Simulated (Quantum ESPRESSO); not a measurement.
CuO (Tenorite) under changes of volume

One of the cells (10.135 Å³/atom); the others are scaled copies at fixed shape and fractional positions:

```
Cu O
1.0
     2.34185   -1.71130    0.00000
     2.34185    1.71130    0.00000
    -0.85003    0.00000    5.05787
Cu O
2 2
Direct
  0.50000 0.00000 0.50000
  0.00000 0.50000 0.00000
  0.41840 0.58160 0.75000
  0.58160 0.41840 0.25000
```

- Program: Quantum ESPRESSO 7.5
- Functional: PBE
- Potentials or basis: JTH 2.0 PBE
- Cutoff: 490 eV
- Density cutoff: 2939 eV
- k mesh: 10 × 10 × 5
- Occupations: fermi-dirac, width 0.05 eV
- Spin: no spin polarisation

| volume (Å³/atom) | energy over the lowest point (meV/atom) | largest force (eV/Å) |
| --- | --- | --- |
| 9.527 | 74.25 | 0.074 |
| 9.730 | 48.07 | 0.009 |
| 9.932 | 28.35 | 0.085 |
| 10.135 | 13.99 | 0.155 |
| 10.338 | 4.79 | 0.220 |
| 10.540 | ? | ? |
| 10.743 | 0.00 | 0.336 |

Q: What does the run at 10.540 Å³/atom give?

A: Energy over the lowest point 0.30 meV/atom; largest force 0.279 eV/Å.

Worked out: A Birch-Murnaghan fit of order 3 (a polynomial in V^(-2/3)) to the other rows has its minimum at 10.66 Å³/atom with B0 = V·E''(V) = 167 GPa and B' = 3.9 at fixed shape and positions, which overstates the stiffness. It gives 0.30 meV/atom at 10.540 Å³/atom, against the run's 0.30.

Energies are extrapolated to zero smearing.

Caveats: the cutoff is low for these files, which shifts pressure and relaxed volume; the cutoff lies well under what these potentials need, so the values aren't converged; the run has no spin polarisation.

Cost: 7 timed runs behind this (PBE single point; inputs of 4 atoms) took 70 to 76 s of wall time each (median 73 s), on one thread of Intel Xeon at 2.6 GHz (Ice Lake). Launch command: `OMP_NUM_THREADS=1 pw.x -in pw.in > pw.out`. The hosts were shared with other jobs, which can slow a run.
